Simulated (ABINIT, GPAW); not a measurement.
This is a calculation of SiTe2 for ABINIT 10.8.3 (patched build). The cell comes from a database or a generator and needn't be the stable form of this composition.

The input run.abi:

```
pp_dirpath "./"
pseudos "Te.upf, Si.upf"

acell 7.1818481484 7.1818481483 13.3775345086
rprim
     1.0000000000     0.0000000000     0.0000000000
    -0.5000000000     0.8660254038     0.0000000000
     0.0000000000     0.0000000000     1.0000000000
ntypat 2
znucl 52 14
natom 3
typat 1 1 2
xcart
     1.9002351864     1.0971012961     1.6040615139
    -0.0000000002     2.1942025926     5.4750248861
     0.0000000000     0.0000000000     0.0000000000 Angstrom

ecut 40.0

kptopt 1
ngkpt 8 8 4
nshiftk 1
shiftk 0.0 0.0 0.0

ixc -116133

nband 22
occopt 3
tsmear 0.05 eV

nstep 100
tolvrs 1.0e-10

iomode 3
prtwf 0
prteig 0
prtebands 0
enunit 1
prtden 1
prtvha 1
prtvclmb 1
prtpot 1
prtelf 1
```

Potentials or basis: PseudoDojo NC SR PBEsol v0.4.1 standard.

Command:

```console
$ abinit run.abi > log 2>&1
```

Problem. What does the same run look like in GPAW 26.7.0 (ASE script)? Potentials or basis there: PAW data sets generated for this functional, cutoff 600 eV.

Solution. As run (cutoffs and basis follow the program's own potentials, and thresholds, step limits or extra output files can differ):

The input run.py:

```python
from ase import Atoms
from ase.dft.bandgap import bandgap
from ase.io import write
from ase.units import Bohr, GPa
from gpaw import GPAW, PW, setup_paths
from gpaw.elf import elf_from_dft_calculation

setup_paths.insert(0, '.')

atoms = Atoms(['Te', 'Te', 'Si'],
              cell=[[3.8004703723, 0.0, 0.0],
                    [-1.9002351861, 3.2913038887, 0.0],
                    [0.0, 0.0, 7.0790864]],
              scaled_positions=[[0.6666666667, 0.3333333333, 0.2265916],
                                [0.3333333333, 0.6666666667, 0.7734084],
                                [0.0, 0.0, 0.0]],
              pbc=True)

calc = GPAW(mode=PW(600),
            xc='PBEsol',
            kpts={'size': (8, 8, 4), 'gamma': True},
            occupations={'name': 'fermi-dirac', 'width': 0.05},
            nbands=17,
            convergence={'density': 1e-05, 'energy': 1e-05},
            maxiter=150,
            txt='gpaw.txt')
atoms.calc = calc
energy = atoms.get_potential_energy()
forces = atoms.get_forces()
stress = atoms.get_stress()
calc.write('gs.gpw')
write('result.traj', atoms)
print(f'Energy: {energy:.6f} eV')
print('Forces (eV/A):')
print(forces.round(4))
print('Stress (GPa):', (stress / GPa).round(3))
print('Fermi level:', round(calc.get_fermi_level(), 4), 'eV')
print(f'Gap: {bandgap(calc)[0]:.4f} eV, direct: {bandgap(calc, direct=True)[0]:.4f} eV')

# fields on the real-space grid
write('density.cube', atoms, data=calc.get_pseudo_density() * Bohr**3)
write('potential.cube', atoms, data=calc.get_electrostatic_potential())
write('elf.cube', atoms, data=elf_from_dft_calculation(calc).data)
```

Potentials or basis: PAW data sets generated in the run's folder for this functional, pw.

Run with:

```bash
$ gpaw-setup -f PBEsol Si Te
$ OMP_NUM_THREADS=1 python run.py
```

Both were run:

|  | ABINIT | GPAW |
| --- | --- | --- |
| Pressure | -1.4 GPa | -1.7 GPa |

The potentials hold 36 and 16 valence electrons a cell.

Pressure is positive in compression.

Wall time with 3 atoms in the input: PBEsol single point in GPAW, 26 s, on one thread of Arm Neoverse V2. The times give a sense of scale. The hosts were shared, so the times are rough.
